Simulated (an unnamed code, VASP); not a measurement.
# One calculation of Ir, two programs

The input INCAR:

```
  PREC = Accurate
  ENCUT = 600
  EDIFF = 1E-6
  ISMEAR = 0
  SIGMA = 0.1
  LREAL = False
  LASPH = True
  NELM = 80
  ALGO = Normal
  ISIF = 3
  LWAVE = False
  LCHARG = False
  GGA = PS
  IBRION = 2
  NSW = 80
  EDIFFG = -0.05
```

Contents of KPOINTS:

```
regular mesh
0
Gamma
  6 6 6
```

POSCAR

```
Ir
1.0
    0.0000000000      3.3022188526      3.3022188526
    3.3022188526      0.0000000000      3.3022188526
    3.3022188526      3.3022188526      0.0000000000
Ir
2
Direct
    0.0000000000      0.0000000000      0.0000000000
    0.2500000000      0.2500000000      0.2500000000
```

Input for the unnamed code:

```yaml
crystal:
  lattice:
    - [0.0, 3.3022188526, 3.3022188526]
    - [3.3022188526, 0.0, 3.3022188526]
    - [3.3022188526, 3.3022188526, 0.0]
  atoms:
    - { symbol: Ir, position: [0.0, 0.0, 0.0] }
    - { symbol: Ir, position: [0.25, 0.25, 0.25] }
basis:
  ecutwfc: 420
kpoints:
  mp_grid: { grid: [6, 6, 6] }
hamiltonian:
  xc: pbesol
scf:
  occupations: { method: gaussian, width: 0.1 }
output:
  forces: true
  stress: true
  eigenvalues: true
relax:
  adjacent_minimum: "off"
  f_tol: 0.05
  max_steps: 60
  cell: { stress_tol: 0.5 }
```

Alike in both runs: task relaxation of cell and atoms; functional PBEsol; k mesh 6 × 6 × 6; occupations gaussian, width 0.1 eV; no spin polarisation.

|  | VASP | unnamed code |
| --- | --- | --- |
| version | VASP 6.6.1 | unnamed code |
| potentials or method | VASP PAW PBE potentials, release 64 (Ir) | scalar-relativistic, plane waves, PAW |
| plane-wave cutoff (eV) | 600 | 420 |
| valence electrons in the cell | 18 | 34 |

|  | VASP | unnamed code | unnamed code less VASP |
| --- | --- | --- | --- |
| gap on the k mesh at the Fermi level, each at its own relaxed structure (eV) | none | none | - |
| relaxed volume (Å³/atom) | 20.92 | 20.90 | -0.013 |
| relaxed cell length with the largest relative difference (Å) | 3.897 | 3.896 | -0.0008 |
| energy change over the relaxation (meV/atom) | -2288 | -2298 | -10.6 |

A gap of «none» marks a metal or a gap that the smearing closes. The two sets of potentials don't hold the same shells in valence.

Caveats: the volume moved by over 15 % (VASP); the PAW data sets were made with another functional, which shifts forces and pressure a little (VASP). Spin-orbit coupling is left out, which matters for the levels of Ir.

Cost of the runs:

|  | unnamed code | VASP |
| --- | --- | --- |
| wall time | 10 s | not given |
| run on | 1 thread | 1 core |
| processor | Arm Neoverse V1 | Intel Xeon 6975P-C |
| launch command | `dft run input.yaml --threads 1 --pin off --max-ram 2560MiB --backend cpu --events-out ev --progress --plain --runs-dir out` | `mpirun -np 1 vasp_std > vasp.out` |

Each run was timed once on a host shared with other jobs, which can slow it. The unnamed code's time covers its whole relaxation, of 7 steps. The unnamed code was a development build.
